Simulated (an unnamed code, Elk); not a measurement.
Do Elk and the unnamed code agree on CuPt (R-3m)?

```xyz
2
Lattice="1.3623 0.7865 4.2445 -1.3623 0.7865 4.2445 0.0000 -1.5730 4.2445" Properties=species:S:1:pos:R:3 pbc="T T T"
Cu    0.0000    0.0000    0.0000
Pt    0.0000    0.0000    6.3667
```

Cell and positions are as listed in the database, not relaxed. Both programs use PBEsol, scalar-relativistic bands, a 12×12×12 mesh for the density and a 20×20×20 mesh for the levels. Elk 11.2.3 with local patches: APW+lo, RKmax 7.5, extra and conduction local orbitals on the fine mesh. The unnamed code: LAPW with a basis error target of 1 meV/atom.

Question: How do the interband spectra along x compare, as means of ε₂ over windows of 3 eV (independent particles; Gaussian lines of σ = 0.15 eV in the unnamed code, Lorentzian lines of half width 0.11 eV in Elk)?

Answer: 

| window (eV) | Elk | unnamed code | unnamed code/Elk |
| --- | --- | --- | --- |
| 3 to 6 | 6.36 | 6.33 | 1.00 |
| 6 to 9 | 4.95 | 5.01 | 1.01 |
| 9 to 12 | 2.90 | 2.86 | 0.99 |
| 12 to 15 | 2.66 | 2.68 | 1.01 |
| 15 to 18 | 1.73 | 1.71 | 0.99 |

Lorentzian tails move some weight between windows, most of all next to a gap or a strong peak.

Question: And the Drude plasma energy along x?

Answer: Elk's sum at the mesh points (smearing 0.11 eV) gives 7.83 eV, the unnamed code's at the mesh points (smearing 0.054 eV) 8.49 eV, and a sum over the unnamed code's slopes with each state quadratic over its cell 7.63 eV. Sums at mesh points hang on mesh and smearing, so their spread is mostly sampling and not basis.

Caveats: no spin-orbit coupling on heavy atoms; filled d bands lie too high at this level, so their transitions start too early; these sums move with the mesh, by several per cent and more for small sheets.

Wall-clock times with 2 atoms in the input: PBEsol band structure in the unnamed code, 5 min on one thread of Intel Xeon 6975P-C (Granite Rapids). Each time covers all that its run computed. The hosts were shared, and the unnamed code was a development build.
